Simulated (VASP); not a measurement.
# Ga3Se (Pm-3m) in VASP: reference runs

How does Ga3Se come out in PBEsol? The cell is run as given and disturbed.

Everything below comes from runs of VASP 6.6.1. Logs are shortened: lines on timing, memory, paths and dates and some standing lists are left out, and cuts for length are marked.

### Step 1. The structure

The structure is cubic, space group Pm-3m (No. 221). The conventional cell has a = 4.432 Å, b = 4.432 Å, c = 4.432 Å, α = 90.00°, β = 90.00°, γ = 90.00°. Se (site symmetry m-3m) has 12 Ga at 3.13 Å as nearest neighbours. Around Ga (site symmetry 4/mmm) lie 4 Se at 3.13 Å and 8 Ga at 3.13 Å.

The cell comes from a database or a generator and needn't be the stable form of this composition.

### Step 2. Single point, PBEsol

INCAR

```
PREC     = Accurate       # precision mode
ENCUT    = 520            # plane-wave cutoff, eV
EDIFF    = 1E-7           # SCF threshold, eV
ISMEAR   = -1             # smearing method
SIGMA    = 0.05           # smearing width, eV
LREAL    = F              # projectors in reciprocal space
LASPH    = T              # aspherical terms in the spheres
NELM     = 60             # most SCF steps
ALGO     = Normal         # electronic algorithm
ISIF     = 2              # what is computed and relaxed
LWAVE    = F              # write WAVECAR
LCHARG   = F              # write CHGCAR
GGA      = PS             # functional
NBANDS   = 30             # bands
```

KPOINTS

```
regular mesh
0
Gamma
  6 6 6
```

POSCAR

```
Ga3Se
1.0
    4.4324650000      0.0000000000      0.0000000000
    0.0000000000      4.4324650000      0.0000000000
    0.0000000000      0.0000000000      4.4324650000
Se Ga
1 3
Direct
    0.0000000000      0.0000000000      0.0000000000
    0.5000000000      0.5000000000      0.0000000000
    0.5000000000      0.0000000000      0.5000000000
    0.0000000000      0.5000000000      0.5000000000
```

Potentials or basis: VASP PAW PBE potentials, release 64 (Se, Ga_d).

Started as:

```sh
$ cat potpaw_PBE.64/Se/POTCAR potpaw_PBE.64/Ga_d/POTCAR > POTCAR
$ mpirun -np 1 vasp_std > vasp.out
```

OUTCAR:

```text
PREC = Accurate
   ENCUT = 520
   EDIFF = 1E-7
   ISMEAR = -1
   LREAL = F
   LASPH = T
   NELM = 60
   ISIF = 2
   GGA = PS

 ion  position               nearest neighbor table
   1  0.000  0.000  0.000-
   2  0.500  0.500  0.000-
   3  0.500  0.000  0.500-
   4  0.000  0.500  0.500-

  LATTYP: Found a simple cubic cell.
 ALAT       =     4.4324650000

  Lattice vectors:

 A1 = (   4.4324650000,   0.0000000000,   0.0000000000)
 A2 = (   0.0000000000,   4.4324650000,   0.0000000000)
 A3 = (   0.0000000000,   0.0000000000,   4.4324650000)

Analysis of symmetry for initial positions (statically):
=====================================================================
 Subroutine PRICEL returns:
 Original cell was already a primitive cell.

 Routine SETGRP: Setting up the symmetry group for a
 simple cubic supercell.

 Subroutine GETGRP returns: Found 48 space group operations
 (whereof 48 operations were pure point group operations)
 out of a pool of 48 trial point group operations.

The static configuration has the point symmetry O_h .

Analysis of symmetry for dynamics (positions and initial velocities):
=====================================================================
 Subroutine PRICEL returns:
 Original cell was already a primitive cell.

 Routine SETGRP: Setting up the symmetry group for a
 simple cubic supercell.

 Subroutine GETGRP returns: Found 48 space group operations
 (whereof 48 operations were pure point group operations)
 out of a pool of 48 trial point group operations.

The dynamic configuration has the point symmetry O_h .

 Subroutine INISYM returns: Found 48 space group operations
 (whereof 48 operations are pure point group operations),
 and found     1 'primitive' translations

----------------------------------------------------------------------------------------

                                     Primitive cell

  volume of cell :      87.0835

  direct lattice vectors                    reciprocal lattice vectors
     4.432465000  0.000000000  0.000000000     0.225608098  0.000000000  0.000000000
     0.000000000  4.432465000  0.000000000     0.000000000  0.225608098  0.000000000
     0.000000000  0.000000000  4.432465000     0.000000000  0.000000000  0.225608098

  length of vectors
     4.432465000  4.432465000  4.432465000     0.225608098  0.225608098  0.225608098

  position of ions in fractional coordinates (direct lattice)
     0.000000000  0.000000000  0.000000000
     0.500000000  0.500000000  0.000000000
     0.500000000  0.000000000  0.500000000
     0.000000000  0.500000000  0.500000000

  ion indices of the primitive-cell ions
   primitive index   ion index
                 1           1
                 2           2
                 3           3
                 4           4

----------------------------------------------------------------------------------------

 KPOINTS: regular mesh

Automatic generation of k-mesh.
 Grid dimensions read from file:
 generate k-points for:    6    6    6

 Generating k-lattice:

  Cartesian coordinates                     Fractional coordinates (reciprocal lattice)
     0.037601350  0.000000000  0.000000000     0.166666667  0.000000000  0.000000000
     0.000000000  0.037601350  0.000000000     0.000000000  0.166666667  0.000000000
     0.000000000  0.000000000  0.037601350     0.000000000  0.000000000  0.166666667

  Length of vectors
     0.037601350  0.037601350  0.037601350

  Shift w.r.t. Gamma in fractional coordinates (k-lattice)
     0.000000000  0.000000000  0.000000000

 Subroutine IBZKPT returns following result:
 ===========================================

 Found     20 irreducible k-points:

 Following reciprocal coordinates:
            Coordinates               Weight
  0.000000  0.000000  0.000000      1.000000
  0.166667  0.000000  0.000000      6.000000
  0.333333  0.000000  0.000000      6.000000
  0.500000  0.000000  0.000000      3.000000
  0.166667  0.166667  0.000000     12.000000
  0.333333  0.166667  0.000000     24.000000
[... 12 lines left out ...]
  0.500000  0.500000  0.333333      6.000000
  0.500000  0.500000  0.500000      1.000000
   k-points           NKPTS =     20   k-points in BZ     NKDIM =     20   number of bands    NBANDS=     30
   number of dos      NEDOS =    301   number of ions     NIONS =      4
   total plane-waves  NPLWV =  46656
   dimension x,y,z NGX =    36 NGY =   36 NGZ =   36
   dimension x,y,z NGXF=    72 NGYF=   72 NGZF=   72
   ions per type =               1   3
   NGX,Y,Z   is equivalent  to a cutoff of  13.50, 13.50, 13.50 a.u.
   NGXF,Y,Z  is equivalent  to a cutoff of  27.00, 27.00, 27.00 a.u.
 SYSTEM =  unknown system
   PREC   = accura    normal or accurate (medium, high low for compatibility)
   ISTART =      0    job   : 0-new  1-cont  2-samecut
   ICHARG =      2    charge: 1-file 2-atom 10-const
   ISPIN  =      1    spin polarized calculation?
   LNONCOLLINEAR =      F non collinear calculations
   LSORBIT =      F    spin-orbit coupling
   LASPH  =      T    aspherical Exc in radial PAW
   ENCUT  =  520.0 eV  38.22 Ry    6.18 a.u.   8.24  8.24  8.24*2*pi/ulx,y,z
   NELM   =     60;   NELMIN=  2; NELMDL= -5     # of ELM steps
   EDIFF  = 0.1E-06   stopping-criterion for ELM
   LREAL  =      F    real-space projection
   EDIFFG = 0.1E-05   stopping-criterion for IOM
   NSW    =      0    number of steps for IOM
   IBRION =     -1    ionic relax: 0-MD 1-quasi-New 2-CG
   NFREE  =      0    steps in history (QN), initial steepest desc. (CG)
   ISIF   =      2    stress and relaxation
   ISYM   =      2    0-nonsym 1-usesym 2-fastsym
   POTIM  = 0.5000    time-step for ionic-motion
   TEBEG  =    0.0;   TEEND  =   0.0 temperature during run
   PSTRESS=    0.0 pullay stress
   NELECT =      45.0000    total number of electrons
   NUPDOWN=      -1.0000    fix difference up-down
   EMIN   =  10.00;   EMAX   =-10.00  energy-range for DOS
   EFERMI =   0.00;   METHOD = LEGACY
   ISMEAR =    -1;   SIGMA  =   0.05  broadening in eV -4-tet -1-fermi 0-gaus
   EFERMI_NEDOS =   21; number of points for ismear=-14 and -15
   IALGO  =     38    algorithm
   IMIX   =      4    mixing-type and parameters
     AMIX     =   0.40;   BMIX     =  1.00
     AMIX_MAG =   1.60;   BMIX_MAG =  1.00
  volume/ion in A,a.u.               =      21.77       146.92
  Fermi-wavevector in a.u.,A,eV,Ry     =   1.313713  2.482557 23.481488  1.725841
  Thomas-Fermi vector in A             =   2.444016
   LORBIT       =      0    0 simple, 1 ext, 2 COOP (PROOUT), +10 PAW based schemes
   GGA     = PS    functional components
   LHFCALC =     F    Hartree Fock is set to
   AEXX    =    0.0000 exact exchange contribution
   IVDW    =     0    specifies the selected vdW correction
   LEPSILON=     F    determine dielectric tensor
   LRPA    =     F    only Hartree local field effects (RPA)
 non-spin polarized calculation
  energy-cutoff  :      520.00
  volume of cell :       87.08
 maximum number of plane-waves:      2364
 NGX is ok and might be reduce to    36
   NGX = 17   NGY = 17   NGZ = 17

 number of electron      44.9999944 magnetization

 Free energy of the ion-electron system (eV)
  ---------------------------------------------------
  ext. energy  EPLUGINS =         0.00000000
  ---------------------------------------------------
  free energy    TOTEN  =       -13.94777343 eV

  energy without entropy =      -13.93725478  energy(sigma->0) =      -13.94251411

 E-fermi :   4.4769     XC(G=0): -10.4077

 val. band max:        4.4383647002   @ k =   0.5000   0.1667   0.0000
 cond. band min:       4.5952516228   @ k =   0.5000   0.3333   0.1667
 fundamental gap:      0.1568869226
 Fermi energy:         4.4768680298

 k-point     1 :       0.0000    0.0000    0.0000
  band No.  band energies     occupation
      1     -10.4934      2.00000
      2     -10.4701      2.00000
      3     -10.4701      2.00000
      4     -10.4701      2.00000
      5     -10.4170      2.00000
      6     -10.4170      2.00000
[... 22 lines left out ...]
     29      10.4465      0.00000
     30      11.5457      0.00000

 k-point     2 :       0.1667    0.0000    0.0000
  band No.  band energies     occupation
      1     -10.4763      2.00000
      2     -10.4670      2.00000
      3     -10.4564      2.00000
      4     -10.4564      2.00000
      5     -10.4150      2.00000
      6     -10.4072      2.00000
[... 22 lines left out ...]
     29      11.2126      0.00000
     30      11.8215      0.00000

 k-point     3 :       0.3333    0.0000    0.0000
  band No.  band energies     occupation
      1     -10.4603      2.00000
      2     -10.4354      2.00000
      3     -10.4195      2.00000
      4     -10.4195      2.00000
      5     -10.4090      2.00000
      6     -10.3829      2.00000
[... 22 lines left out ...]
     29      10.8305      0.00000
     30      11.3849      0.00000

 k-point     4 :       0.5000    0.0000    0.0000
  band No.  band energies     occupation
      1     -10.4567      2.00000
      2     -10.4162      2.00000
      3     -10.3893      2.00000
      4     -10.3848      2.00000
      5     -10.3848      2.00000
      6     -10.3647      2.00000
[... 22 lines left out ...]
     29       9.0279      0.00000
     30      10.6925      0.00000

 k-point     5 :       0.1667    0.1667    0.0000
  band No.  band energies     occupation
      1     -10.4643      2.00000
      2     -10.4584      2.00000
      3     -10.4484      2.00000
      4     -10.4442      2.00000
      5     -10.4092      2.00000
      6     -10.3999      2.00000
[... 22 lines left out ...]
     29      11.0081      0.00000
     30      11.6340      0.00000
[... 394 lines left out ...]
     29      11.3701      0.00000
     30      12.5174      0.00000

 k-point    18 :       0.5000    0.3333    0.3333
  band No.  band energies     occupation
      1     -10.5004      2.00000
      2     -10.4208      2.00000
      3     -10.4082      2.00000
      4     -10.4032      2.00000
      5     -10.4032      2.00000
      6     -10.3998      2.00000
[... 22 lines left out ...]
     29      11.6357      0.00000
     30      11.7854      0.00000

 k-point    19 :       0.5000    0.5000    0.3333
  band No.  band energies     occupation
      1     -10.5195      2.00000
      2     -10.4135      2.00000
      3     -10.4135      2.00000
      4     -10.4118      2.00000
      5     -10.4024      2.00000
      6     -10.4024      2.00000
[... 22 lines left out ...]
     29      11.7493      0.00000
     30      12.7349      0.00000

 k-point    20 :       0.5000    0.5000    0.5000
  band No.  band energies     occupation
      1     -10.5413      2.00000
      2     -10.4183      2.00000
      3     -10.4183      2.00000
      4     -10.4183      2.00000
      5     -10.4073      2.00000
      6     -10.4073      2.00000
[... 22 lines left out ...]
     29      13.0400      0.00000
     30      13.0400      0.00000

------------------------ aborting loop because EDIFF is reached ----------------------------------------

  FORCE on cell =-STRESS in cart. coord.  units (eV):
  Direction    XX          YY          ZZ          XY          YZ          ZX
  --------------------------------------------------------------------------------------
  -------------------------------------------------------------------------------------
  Total       -1.9373515     -1.9373515     -1.9373515     -0.0000000     -0.0000000     -0.0000000
  in kB      -35.6437235    -35.6437235    -35.6437235     -0.0000000     -0.0000000     -0.0000000
  external PRESSURE =     -35.6437235 kB  Pullay stress =       0.0000000 kB

 VOLUME and BASIS-vectors are now :
 -----------------------------------------------------------------------------
  energy-cutoff  :      520.00
  volume of cell :       87.08
      direct lattice vectors                 reciprocal lattice vectors
     4.432465000  0.000000000  0.000000000     0.225608098  0.000000000  0.000000000
     0.000000000  4.432465000  0.000000000     0.000000000  0.225608098  0.000000000
     0.000000000  0.000000000  4.432465000     0.000000000  0.000000000  0.225608098

 POSITION                                       TOTAL-FORCE (eV/Angst)
 -----------------------------------------------------------------------------------
      0.00000      0.00000      0.00000         0.000000      0.000000      0.000000
      2.21623      2.21623      0.00000         0.000000      0.000000      0.000000
      2.21623      0.00000      2.21623         0.000000      0.000000      0.000000
      0.00000      2.21623      2.21623         0.000000      0.000000      0.000000
 -----------------------------------------------------------------------------------
    total drift:                                0.000000      0.000000      0.000000

  FREE ENERGIE OF THE ION-ELECTRON SYSTEM (eV)
  ---------------------------------------------------
  free  energy   TOTEN  =       -13.9477734324 eV

  energy  without entropy=      -13.9372547801  energy(sigma->0) =      -13.94251411
```

It took 33 s on 1 thread of AMD EPYC 9R45 (Zen 5), shared host; peak memory 0.19 GiB.

Results:

| Item | Value |
| --- | --- |
| Free energy | -13.9478 eV |
| Pressure | -3.6 GPa |
| Band gap on the k mesh | none (metal or under the smearing width) |

Caveat: the PAW data sets were made with another functional, which shifts forces and pressure a little.

(Part 1 of 2 ends here.)
